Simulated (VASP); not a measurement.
# RbCl (Pm-3m) in VASP: density of states with PBE

Aim: the density of states of RbCl with PBE.

Everything below comes from runs of VASP 6.6.1. Logs are shortened: lines on timing, memory, paths and dates and some standing lists are left out, and cuts for length are marked.

## Step 1: The structure

The structure is cubic, space group Pm-3m (No. 221). Conventional cell: a = 3.998 Å, b = 3.998 Å, c = 3.998 Å, α = 90.00°, β = 90.00°, γ = 90.00°. Around Rb (site symmetry m-3m) lie 8 Cl at 3.46 Å. Cl (site symmetry m-3m) has 8 Rb at 3.46 Å as nearest neighbours.

Measurements of this composition are mostly on another form, of space group No. 225.

## Step 2: Density of states, PBE

POSCAR reads:

```
RbCl
1.0
    3.9984791272      0.0000000000      0.0000000000
    0.0000000000      3.9984791272      0.0000000000
    0.0000000000      0.0000000000      3.9984791272
Rb Cl
1 1
Direct
    0.0000000000      0.0000000000      0.0000000000
    0.5000000000      0.5000000000      0.5000000000
```

INCAR.step1 reads:

```
SYSTEM = RbCl
ALGO = Fast
EDIFF = 1E-6
ENCUT = 520
GGA = PE
ISIF = 2
ISMEAR = 0
LASPH = .True.
LCHARG = .True.
LREAL = .False.
LWAVE = .False.
NBANDS = 15
NELM = 60
PREC = Accurate
SIGMA = 0.02
```

KPOINTS.step1 reads:

```
k-points
0
Gamma
  6 6 6
  0 0 0
```

INCAR.step2 reads:

```
SYSTEM = RbCl
ALGO = Fast
EDIFF = 1E-6
ENCUT = 520
GGA = PE
ICHARG = 11
ISIF = 2
ISMEAR = -5
LASPH = .True.
LCHARG = .False.
LORBIT = 11
LREAL = .False.
LWAVE = .False.
NEDOS = 1001
NELM = 60
PREC = Accurate
SIGMA = 0.02
```

KPOINTS.step2 reads:

```
k-points
0
Gamma
  9 9 9
  0 0 0
```

Potentials or basis: VASP PAW PBE potentials, release 64 (Rb_sv, Cl).

Launch:

```bash
cat potpaw_PBE.64/Rb_sv/POTCAR potpaw_PBE.64/Cl/POTCAR > POTCAR
cp INCAR.step1 INCAR
cp KPOINTS.step1 KPOINTS
mpirun -np 1 vasp_std > vasp.out
cp INCAR.step2 INCAR
cp KPOINTS.step2 KPOINTS
mpirun -np 1 vasp_std > vasp.out
```

OUTCAR:

```text
SYSTEM = RbCl
   EDIFF = 1E-6
   ENCUT = 520
   GGA = PE
   ICHARG = 11
   ISIF = 2
   ISMEAR = -5
   LASPH = .True.
   LORBIT = 11
   LREAL = .False.
   NELM = 60
   PREC = Accurate

 ion  position               nearest neighbor table
   1  0.000  0.000  0.000-   2 3.46   2 3.46   2 3.46   2 3.46   2 3.46   2 3.46   2 3.46   2 3.46

   2  0.500  0.500  0.500-   1 3.46   1 3.46   1 3.46   1 3.46   1 3.46   1 3.46   1 3.46   1 3.46

  LATTYP: Found a simple cubic cell.
 ALAT       =     3.9984791272

  Lattice vectors:

 A1 = (   3.9984791272,   0.0000000000,   0.0000000000)
 A2 = (   0.0000000000,   3.9984791272,   0.0000000000)
 A3 = (   0.0000000000,   0.0000000000,   3.9984791272)

Analysis of symmetry for initial positions (statically):
=====================================================================
 Subroutine PRICEL returns:
 Original cell was already a primitive cell.

 Routine SETGRP: Setting up the symmetry group for a
 simple cubic supercell.

 Subroutine GETGRP returns: Found 48 space group operations
 (whereof 48 operations were pure point group operations)
 out of a pool of 48 trial point group operations.

The static configuration has the point symmetry O_h .

Analysis of symmetry for dynamics (positions and initial velocities):
=====================================================================
 Subroutine PRICEL returns:
 Original cell was already a primitive cell.

 Routine SETGRP: Setting up the symmetry group for a
 simple cubic supercell.

 Subroutine GETGRP returns: Found 48 space group operations
 (whereof 48 operations were pure point group operations)
 out of a pool of 48 trial point group operations.

The dynamic configuration has the point symmetry O_h .

 Subroutine INISYM returns: Found 48 space group operations
 (whereof 48 operations are pure point group operations),
 and found     1 'primitive' translations

----------------------------------------------------------------------------------------

                                     Primitive cell

  volume of cell :      63.9270

  direct lattice vectors                    reciprocal lattice vectors
     3.998479127  0.000000000  0.000000000     0.250095091  0.000000000  0.000000000
     0.000000000  3.998479127  0.000000000     0.000000000  0.250095091  0.000000000
     0.000000000  0.000000000  3.998479127     0.000000000  0.000000000  0.250095091

  length of vectors
     3.998479127  3.998479127  3.998479127     0.250095091  0.250095091  0.250095091

  position of ions in fractional coordinates (direct lattice)
     0.000000000  0.000000000  0.000000000
[... 102 lines left out ...]
  Fermi-wavevector in a.u.,A,eV,Ry     =   1.031700  1.949630 14.482101  1.064404
  Thomas-Fermi vector in A             =   2.165861
   LORBIT       =     11    0 simple, 1 ext, 2 COOP (PROOUT), +10 PAW based schemes
   GGA     = PE    functional components
   LHFCALC =     F    Hartree Fock is set to
   AEXX    =    0.0000 exact exchange contribution
   IVDW    =     0    specifies the selected vdW correction
   LEPSILON=     F    determine dielectric tensor
   LRPA    =     F    only Hartree local field effects (RPA)
 non-spin polarized calculation
 RMM-DIIS sequential band-by-band and
 Fermi weights with tetrahedron method with Bloechl corrections
  energy-cutoff  :      520.00
  volume of cell :       63.93
 maximum number of plane-waves:      1747
 NGX is ok and might be reduce to    30

 number of electron      15.9999998 magnetization

 Free energy of the ion-electron system (eV)
  ---------------------------------------------------
  ext. energy  EPLUGINS =         0.00000000
  ---------------------------------------------------
  free energy    TOTEN  =        -6.55327241 eV

  energy without entropy =       -6.55327241  energy(sigma->0) =       -6.55327241

 E-fermi :  -0.9554     XC(G=0):  -7.9520

 val. band max:       -0.9729127884   @ k =   0.4444   0.4444   0.0000
 cond. band min:       3.8024333097   @ k =   0.0000   0.0000   0.0000
 fundamental gap:      4.7753460980
 Fermi energy:        -0.9553923728

 k-point     1 :       0.0000    0.0000    0.0000
  band No.  band energies     occupation
      1     -25.6004      2.00000
      2     -13.2860      2.00000
      3      -9.5326      2.00000
      4      -9.5326      2.00000
      5      -9.5326      2.00000
      6      -1.0586      2.00000
      7      -1.0586      2.00000
      8      -1.0586      2.00000
      9       3.8024      0.00000
     10       5.3098      0.00000
     11       5.3098      0.00000
     12       9.8613      0.00000
[... 331 lines left out ...]
 k-point    24 :       0.4444    0.3333    0.1111
  band No.  band energies     occupation
      1     -25.5490      2.00000
      2     -13.1531      2.00000
      3      -9.8587      2.00000
      4      -9.7960      2.00000
      5      -9.4939      2.00000
      6      -1.9079      2.00000
      7      -1.6632      2.00000
      8      -1.1402      2.00000
      9       5.8019      0.00000
     10       6.4659      0.00000
     11       8.0074      0.00000
     12       8.1727      0.00000

 [... further k-points ...]

------------------------ aborting loop because EDIFF is reached ----------------------------------------

  FORCE on cell =-STRESS in cart. coord.  units (eV):
  Direction    XX          YY          ZZ          XY          YZ          ZX
  --------------------------------------------------------------------------------------
  -------------------------------------------------------------------------------------
  Total        0.0194223      0.0194223      0.0194223     -0.0000000     -0.0000000      0.0000000
  in kB        0.4867744      0.4867744      0.4867744     -0.0000000     -0.0000000      0.0000000
  external PRESSURE =       0.4867744 kB  Pullay stress =       0.0000000 kB

 VOLUME and BASIS-vectors are now :
 -----------------------------------------------------------------------------
  energy-cutoff  :      520.00
  volume of cell :       63.93
      direct lattice vectors                 reciprocal lattice vectors
     3.998479127  0.000000000  0.000000000     0.250095091  0.000000000  0.000000000
     0.000000000  3.998479127  0.000000000     0.000000000  0.250095091  0.000000000
     0.000000000  0.000000000  3.998479127     0.000000000  0.000000000  0.250095091

 POSITION                                       TOTAL-FORCE (eV/Angst)
 -----------------------------------------------------------------------------------
      0.00000      0.00000      0.00000         0.000000      0.000000      0.000000
      1.99924      1.99924      1.99924         0.000000      0.000000      0.000000
 -----------------------------------------------------------------------------------
    total drift:                                0.000000      0.000000     -0.000000

  FREE ENERGIE OF THE ION-ELECTRON SYSTEM (eV)
  ---------------------------------------------------
  free  energy   TOTEN  =        -6.5532724051 eV

  energy  without entropy=       -6.5532724051  energy(sigma->0) =       -6.55327241

 total charge

# of ion       s       p       d       tot
------------------------------------------
    1        1.938   5.351   0.020   7.309
    2        1.589   3.554   0.000   5.143
--------------------------------------------------
tot          3.527   8.905   0.020  12.452
```

Run time: 15 s. Hardware: 1 thread of Intel Xeon 6975P-C (Granite Rapids), shared host; peak memory 0.16 GiB.

Results:

```yaml
Valence_electrons_inside_the_program's_atomic_spheres: Rb 7.31; Cl 5.14
```

Levels at points of the mesh, in eV from the valence-band top:
| k point | band 6 | band 7 | band 8 | band 9 | band 10 | band 11 |
| --- | --- | --- | --- | --- | --- | --- |
| (0.00, 0.00, 0.00) | -0.09 | -0.09 | -0.09 | 4.78 | 6.28 | 6.28 |

States per cell in windows of 1 eV (zero at the valence-band top; states under -8 eV left out):
```
from (eV)  total  Cl2_p  Rb1_d  Rb1_s  Rb1_p  Cl2_s  Cl2_d
     -8.0   0.00   0.00   0.00   0.00   0.00   0.00   0.00
     -7.0   0.00   0.00   0.00   0.00   0.00   0.00   0.00
     -6.0   0.00   0.00   0.00   0.00   0.00   0.00   0.00
     -5.0   0.00   0.00   0.00   0.00   0.00   0.00   0.00
     -4.0   0.00   0.00   0.00   0.00   0.00   0.00   0.00
     -3.0   0.00   0.00   0.00   0.00   0.00   0.00   0.00
     -2.0   0.67   0.36   0.00   0.00   0.01   0.00   0.00
     -1.0   5.45   3.26   0.02   0.01   0.07   0.00   0.00
      0.0   0.00   0.00   0.00   0.00   0.00   0.00   0.00
      1.0   0.00   0.00   0.00   0.00   0.00   0.00   0.00
      2.0   0.00   0.00   0.00   0.00   0.00   0.00   0.00
      3.0   0.00   0.00   0.00   0.00   0.00   0.00   0.00
      4.0   0.00   0.00   0.00   0.00   0.00   0.00   0.00
      5.0   0.12   0.01   0.00   0.01   0.00   0.01   0.00
      6.0   1.12   0.05   0.13   0.06   0.01   0.03   0.00
      7.0   2.63   0.09   0.49   0.06   0.05   0.06   0.00
```
